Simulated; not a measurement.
## TiAu under changes of volume

One of the cells (16.869 Å³/atom); the others are scaled copies at fixed shape and fractional positions:

```xyz
4
Lattice="4.6151 0.0000 0.0000 0.0000 2.9552 0.0000 0.0000 0.0000 4.9475" Properties=species:S:1:pos:R:3 pbc="T T T"
Au    3.4613    1.4776    3.3440
Au    1.1538    1.4776    1.6035
Ti    3.4613    0.0000    0.8896
Ti    1.1538    0.0000    4.0579
```

The cell is a database's computed one.

* Program: an electronic-structure code
* Functional: r2SCAN
* Potentials or basis: all-electron LAPW, scalar-relativistic
* Cutoff: 229 eV (chosen from the basis error)
* Basis error allowed: 0.002 eV/atom
* k mesh: 6 × 9 × 6
* Occupations: fermi-dirac, width 0.05 eV
* Spin: no spin polarisation

```tsv
volume (Å³/atom)	energy over the lowest point (meV/atom)	pressure (GPa)	largest force (eV/Å)
15.857	17.84	8.2	0.273
16.194	4.96	4.2	0.308
16.532	0.00	0.7	0.338
16.869	2.12	-2.5	0.362
17.206	10.49	-5.3	0.382
17.544	?	?	?
17.881	43.27	-10.0	0.410
```

What does the run at 17.544 Å³/atom give?

Energy over the lowest point 24.43 meV/atom; pressure -7.8 GPa; largest force 0.398 eV/Å.

Worked out: A Birch-Murnaghan fit of order 3 (a polynomial in V^(-2/3)) to the other rows has its minimum at 16.59 Å³/atom with B0 = V·E''(V) = 161 GPa and B' = 4.9 at fixed shape and positions, which overstates the stiffness. It gives 24.44 meV/atom at 17.544 Å³/atom, against the run's 24.43, and -dE/dV = -7.8 GPa, against -7.8.

Energies are extrapolated to zero smearing.

The runs don't all hold the same shells in valence.

Cost: 7 timed runs behind this (r2SCAN single point; inputs of 4 atoms) took 47 to 68 s of wall time each (median 63 s), on 2 threads of Arm Neoverse V1. Launch command: `dft run input.yaml --threads 2 --pin off --max-ram 8192MiB --backend cpu --events-out ev --progress --plain --runs-dir out`. The hosts were shared with other jobs. The program was a development build.
